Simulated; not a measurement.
A 4-atom cell of ZnS started from a crystallographic database, relaxed with r2SCAN, was run in a PAW code under altered settings. All numbers are computed, without spin polarisation but where a row says otherwise.

```
Zn S
1.0
     3.80543    0.00000    0.00000
    -1.90271    3.29560    0.00000
     0.00000    0.00000    6.24402
Zn S
2 2
Direct
  0.33333 0.66667 0.00534
  0.66667 0.33333 0.50534
  0.33333 0.66667 0.37966
  0.66667 0.33333 0.87966
```

The base run's other keys:
```yaml
kpoints:
  mp_grid: { grid: [6, 6, 2] }
hamiltonian:
  xc: hse06
scf:
  occupations: { method: fixed }
  n_extra_bands: 5
```

It takes 18 iterations with 1521 plane waves at 420 eV and 14 k points, and leaves a mean stress of +1.57 GPa. The gap over this mesh is 3.446 eV.

Outcomes, with energy and stress as changes against the base:
```tsv
setting	outcome	ΔF (meV/atom)	Δ mean stress (GPa)	gap on the mesh (eV)	iterations
PBE hybrid, exx coeff 0.05, omega 0.1 1/Å	converged	–	+0.5	2.514	11
PBE hybrid, exx coeff 0.2, omega 0.1 1/Å	converged	–	0.0	3.444	14
scf.mixing.beta: -0.3	refused	–	–	–	–
scf.mixing.ndim: 1	converged	0.0	0.0	3.446	22
```
A dash marks a value that wasn't obtained or can't be compared. Stress is positive in compression. The base's mesh is coarse for a hybrid, so its own values aren't converged.

- PBE hybrid, exx coeff 0.05, omega 0.1 1/Å. That is 5 % exact exchange, screened with ω = 0.1 1/Å, against HSE06's 25 % screened at 0.208 1/Å. The mean stress moves by +0.5 GPa and the gap on the mesh by -0.931 eV (to 2.514). Totals of different functionals aren't comparable. The program warns that on this mesh the truncation of the exchange isn't bounded, so part of the change can be an error of the mesh.
- scf.mixing.beta: -0.3. The input is refused before any iteration. Error: invalid value for `scf.mixing.beta`: must be finite and in (0, 1]; got -0.3

Within 1 meV an atom, 0.1 GPa and 0.005 eV of the base stay: scf.mixing.ndim: 1.

The stress of a hybrid is loosely converged in these runs.

The meshes of the hybrids are coarse, so their gaps aren't converged to the digits shown.

Cost: 4 of the runs behind this (inputs of 4 atoms) needed 17 to 20 s of wall time each, on 4 threads (processor not recorded). For example: HSE06 single point, 20 s. Launch command: `dft run input.yaml --threads 4 --pin off --max-ram 3686MiB --backend cpu --events-out ev --progress --plain --runs-dir out`. The program was a development build.
